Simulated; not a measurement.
A 3-atom cell of GeI₂ started from a crystallographic database (r2SCAN+rVV10 geometry), in the program:

```cif
data_structure
_symmetry_space_group_name_H-M 'P-3m1'
_symmetry_Int_Tables_number 164
_cell_length_a 4.2244
_cell_length_b 4.2244
_cell_length_c 6.8833
_cell_angle_alpha 90.000
_cell_angle_beta 90.000
_cell_angle_gamma 120.000
_cell_volume 106.38
loop_
_atom_site_label
_atom_site_type_symbol
_atom_site_symmetry_multiplicity
_atom_site_Wyckoff_symbol
_atom_site_fract_x
_atom_site_fract_y
_atom_site_fract_z
_atom_site_occupancy
Ge1 Ge 1 a 0.00000 0.00000 0.00000 1
I1 I 2 d 0.33333 0.66667 0.25372 1
```

G0W0@r2SCAN with 583 empty bands, a screening cutoff of 180 eV and a 6×6×4 mesh (PAW, contour deformation) gives 2.884 eV over the mesh points, from an r2SCAN gap of 2.219 eV; it sums over 607 bands with 579 plane waves in the screening and a wave cutoff of 500 eV. The G0W0 figures hold for the stated bands, cutoff and mesh and aren't extrapolated. Calculated for a static, non-magnetic cell.

Task: Another run gave a Kohn-Sham gap of 1.918 eV and a G0W0 gap of 2.711 eV, summing over 607 bands with 579 plane waves in the screening and a wave cutoff of 420 eV. What was changed?

Result: Starting point PBE, with them a wave cutoff of 420 eV. The Kohn-Sham gap has moved while bands and screening basis stay; the higher wave cutoff is that of a meta-GGA.

Task: Estimate the gap with empty bands 172, screening cutoff 80 eV.

Result: 2.771 eV (-0.114 eV), from a Kohn-Sham gap of 2.219 eV.

Task: Estimate the gap with starting point HSE06, with them a wave cutoff of 420 eV.

Result: 2.991 eV (+0.106 eV), from a Kohn-Sham gap of 2.587 eV.

No spin-orbit coupling is included; it can move band edges with weight on the heavy atoms by tenths of an eV.

Time and hardware: 4 timed runs behind this (inputs of 3 atoms) took 13 s to 1.7 min of wall time each, on one NVIDIA H100 GPU, with 2 threads of AMD EPYC 7R13 (Zen 3). The hosts were shared, so the times are rough. The program was a development build.
